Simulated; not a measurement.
**Bands of Bi**

```
CELL_PARAMETERS angstrom
3.33628 -3.05540 0.00000
3.33628 3.05540 0.00000
-1.15098 0.00000 3.09291
ATOMIC_POSITIONS crystal
Bi 0.25180 0.25180 0.14900
Bi 0.74820 0.74820 0.85100
```

Atoms are numbered in the order listed.

The structure is an experimental refinement, used without relaxation.

Spin–orbit coupling is left out, though it moves levels of the heavy atoms by tenths of an eV or more.

Method: DFT, r2SCAN, all-electron LAPW, scalar-relativistic.

The runs use a Γ-centred 8×8×11 k mesh, Fermi–Dirac smearing of 0.05 eV, basis error target 0.25 meV/atom, no spin polarisation.

Points in fractions of the reciprocal vectors of this cell: Γ (0, 0, 0), C (-0.489, 0.489, 0), C2 (-0.511, -0.489, 0), Y2 (-0.5, -0.5, 0), M2 (-0.5, -0.5, 0.5), D (-0.68, -0.32, 0.5), D2 (-0.32, 0.32, 0.5), A (0, 0, 0.5). The path joins them by straight lines in the order Γ–C–C2–Y2–Γ–M2–D–D2–A; legs that retrace an earlier one aren't tabulated. Energies are in eV from the Fermi level.

Task: Is there a gap?

Result: none: bands cross the Fermi level, a metal.

Task: List the levels between -20 and 7 eV at the symmetry points.

Result: 
Γ: -14.15, -9.24, -3.46, -3.25, 3.11, 3.67, 4.18, 4.35, 4.78
C: -11.82, -11.60, -5.58, -5.57, 3.48, 4.31, 6.18, 6.41
C2: -11.82, -11.60, -5.58, -5.57, 3.48, 4.31, 6.18, 6.41
Y2: -11.82, -11.60, -5.58 (×2), 3.47, 4.31, 6.19, 6.43
M2: -10.61, -9.57, -4.28, -3.26, -2.68, -0.70, 1.06, 1.68
D: -10.25, -10.19, -4.56, -4.25, -0.45, 0.10, 1.80, 2.41, 6.40, 6.57
D2: -10.25, -10.19, -4.56, -4.25, -0.45, 0.10, 1.80, 2.41, 6.40, 6.57
A: -11.39, -9.35, -4.15, -2.76, -1.81, 1.36, 1.89, 1.90

Timing: the run behind this (2 atoms in its input) took 1.7 min on one thread of Arm Neoverse V2, with a peak memory of 1 GiB. Command: `dft run input.yaml --threads 1 --pin off --max-ram 2048MiB --backend cpu --events-out ev --progress --plain --runs-dir out`. The host was shared, and the program was a development build.
